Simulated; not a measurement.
## Calculated electric field gradients for ZrPbO3

The cell is a computed structure from the Materials Project (it need not be an observed phase), taken as it stands.

```xyz
20
Lattice="5.9274 0.0000 0.0000 0.0000 8.3543 0.0000 0.0000 0.0000 5.8893" Properties=species:S:1:pos:R:3 pbc="T T T"
Zr    0.0000    0.0000    0.0000
Zr    0.0000    4.1772    0.0000
Zr    2.9637    0.0000    2.9447
Zr    2.9637    4.1772    2.9447
Pb    3.1052    2.0886    0.0408
Pb    0.1414    2.0886    2.9039
Pb    5.7860    6.2657    2.9855
Pb    2.8223    6.2657    5.8485
O     0.0935    6.2657    0.4548
O     1.7042    0.3358    1.2456
O     1.7042    3.8414    1.2456
O     4.6679    0.3358    1.6990
O     4.6679    3.8414    1.6990
O     3.0573    6.2657    2.4898
O     2.8702    2.0886    3.3995
O     1.2595    4.5129    4.1903
O     1.2595    8.0185    4.1903
O     4.2232    4.5129    4.6437
O     4.2232    8.0185    4.6437
O     5.8339    2.0886    5.4345
```

Atom numbers follow the list; atoms alike are taken as one site, whose name carries the number of the first.

Method: Kohn–Sham DFT, r2SCAN, plane waves and PAW (field gradients read without the response of the frozen cores, which leaves them typically 4 to 6 % off), scalar-relativistic, 500 eV cutoff, Γ-centred 4×3×4 k-points, Fermi–Dirac smearing 0.02 eV.

C_Q = eQV_zz/h, which is 24.18 MHz for Q = 1 b and V_zz = 10²¹ V/m²; η = (V_xx − V_yy)/V_zz.

⁹¹Zr: I = 5/2, Q = -176.0 mb; ¹⁷O: I = 5/2, Q = -25.58 mb. Q values from Pyykkö, Mol. Phys. 116, 1328 (2018).

Problem. What field gradients does the calculation give at each kind of site?

Solution. 

```tsv
site	atoms (order as listed)	first shell	V_zz (10²¹ V/m²)	η	C_Q (MHz)
Zr	1, 2, 3, 4	6 O at 2.14 Å	0.89	0.64	-3.77
Pb	5, 6, 7, 8	8 O at 2.54–2.96 Å; also 2 O at 3.24–3.37 Å	-9.37	0.60	–
O9	9, 14, 15, 20	2 Zr at 2.14 Å, angle 155°; also 3 Pb at 2.54–3.24 Å	-1.12	0.95	0.690
O10	10, 11, 12, 13, 16, 17, …	2 Zr at 2.14 Å, angle 155°; also 3 Pb at 2.55–2.96 Å	-1.20	0.32	0.744
```

At O10 V_zz runs parallel to the line that joins its two neighbours (within 7°).

Pb has no stable isotope with a ground-state quadrupole moment in the table, so no C_Q is given.

At this cell the r2SCAN pressure is -6 GPa, so with r2SCAN the cell would shrink if it were relaxed. The entry's cell may itself be off. Spin–orbit coupling is left out, which by the program's warning shifts gradients at and beside heavy atoms such as Pb by some per cent, and by up to a factor of two. Where η is near 1 the sign of V_zz means little.

Time and hardware: the run behind this (20 atoms in its input) took 85 s of wall time on one thread of Intel Xeon Platinum 8488C (Sapphire Rapids), with a peak memory of 1.3 GiB. Launch command: `dft run input.yaml --threads 1 --pin off --max-ram 3072MiB --backend cpu --events-out ev --progress --plain --runs-dir out`. The host was shared, so the time is rough. The program was a development build.
